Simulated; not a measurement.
# One structure, 3 elements: VO2, NbO2, TaO2

Plane-wave DFT with scalar-relativistic PAW potentials, cutoff 420 eV, Γ-centred meshes chosen by cell and gap, Gaussian smearing with energies taken to zero width. Every cell was relaxed (cell and atoms) in a run of its own, within the symmetry of its start. Functional: PBE.

All members share space group P4_2/mnm and the same sites; only the element on one set of sites changes (V, Nb, Ta). Members needn't be the stable form of their composition. Energies over the elements, where given, are against the elements' standard states in the same functional (H₂, N₂, O₂ and halogens uncorrected, Hg as a solid). The first member:

Space group P4_2/mnm (No. 136). a = 4.584 Å, b = 4.584 Å, c = 2.838 Å, α = 90.00°, β = 90.00°, γ = 90.00°
| atom | site | symmetry | x | y | z |
| --- | --- | --- | --- | --- | --- |
| V | 2a | m.mm | 0.0000 | 0.0000 | 0.0000 |
| O | 4f | m.2m | 0.3000 | 0.3000 | 0.0000 |

Task: How do size, gap and binding change down the group?

Result:
```tsv
compound	V (Å³/atom)	a (Å)	c (Å)	energy over elements (eV/atom)	largest moment (μB)
VO2	9.94	4.584	2.838	-2.342	0.83
NbO2	11.98	4.963	2.919	-2.506	no spin
TaO2	11.97	4.996	2.878	-2.564	no spin
```

Over the series the volume has no steady trend down the group (least for V); all are metallic on the mesh; binding against the elements strengthens. Ta is no larger than Nb here (11.97 against 11.98 Å³/atom), as one expects from the lanthanide contraction and relativistic shrinking of 6s.

Spin-orbit coupling is left out, which matters for the bands of heavy elements. Moments started parallel, and an antiferromagnetic order may lie lower. Spin polarisation was left out for NbO2 (a zero moment there is imposed), and a magnetic state may lie lower. Magnetic cells started from one order each; another order can shift an energy by tens of meV per atom.

Timing: 7 timed runs behind this took 4.7 s to 1.7 min of wall time each (median 24 s), on 1 to 8 threads of various Arm Neoverse and Intel Xeon processors (where recorded). Launch command of the longest: `dft run input.yaml --threads 1 --pin off --max-ram 2560MiB --backend cpu --events-out ev --progress --plain --runs-dir out`. Some hosts were shared, and the program was a development build.
